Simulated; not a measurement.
Crystal: VCrO4.

```
Cr V O
1.0
     2.78400   -4.10400    0.00000
     2.78400    4.10400    0.00000
     0.00000    0.00000    5.97700
Cr V O
2 2 8
Direct
  0.00000 0.00000 0.50000
  0.00000 0.00000 0.00000
  0.35500 0.64500 0.75000
  0.64500 0.35500 0.25000
  0.27400 0.22400 0.25000
  0.72600 0.77600 0.75000
  0.22400 0.27400 0.75000
  0.77600 0.72600 0.25000
  0.75900 0.24100 0.47400
  0.24100 0.75900 0.97400
  0.24100 0.75900 0.52600
  0.75900 0.24100 0.02600
```

Alike in all runs: program unnamed; functional PBE; potentials or basis built-in PAW; cutoff 420 eV (not typed: the program's choice for these potentials); k mesh 6 × 6 × 5; occupations fermi-dirac, width 0.05 eV.

The same cell was started in several ways:

```csv
start,free energy over the lowest (meV/atom),net moment (μB),site or absolute moments (μB),gap
no spin polarisation,243.4,-,-,none (metal or under the smearing width)
"collinear spin, random start of up to 3.44 μB",0.0,0.00,"Cr -2.33, +2.33; V +0.00; O -0.00, +0.02, -0.02",1.54 eV
"collinear spin, ferromagnetic start of up to 3 μB",0.0,0.00,"Cr -2.33, +2.33; V +0.00; O -0.00, +0.02, -0.02",1.54 eV
"collinear spin, ferrimagnetic start of up to 3 μB",0.0,0.00,"Cr +2.33, -2.33; V +0.00, -0.00; O +0.00, -0.00, -0.02, +0.02",1.54 eV
"collinear spin, antiferromagnetic start of up to 3 μB",0.0,0.00,"Cr +2.33, -2.33; V -0.00, +0.00; O -0.00, +0.00, -0.02, +0.02",1.54 eV
```

Allowing spin polarisation gains 243 meV/atom. A still lower state may exist.

Caveats: the cell is far from rest, so the order of the states can change on relaxing; forces of over 1 eV/Å show positions far from the minimum, so gaps and moduli don't describe the material at rest; odd divisions of the mesh miss points on the zone boundary, where band edges often lie, so the gap on the mesh can be too wide (some runs); the magnetic or orbital state may not be the lowest (some runs); semilocal functionals often make such compounds metallic where correlation or magnetic order opens a gap, which also shifts bond lengths (some runs).

Run times: 5 timed runs behind this (PBE single point; inputs of 12 atoms) took 9.3 s to 2.7 min of wall time each (median 94 s), on 4 threads of Arm Neoverse N1. Launch command: `dft run input.yaml --threads 4 --pin off --max-ram 11264MiB --backend cpu --events-out ev --progress --plain --runs-dir out`. The hosts were shared, so the times are rough. The program was a development build.
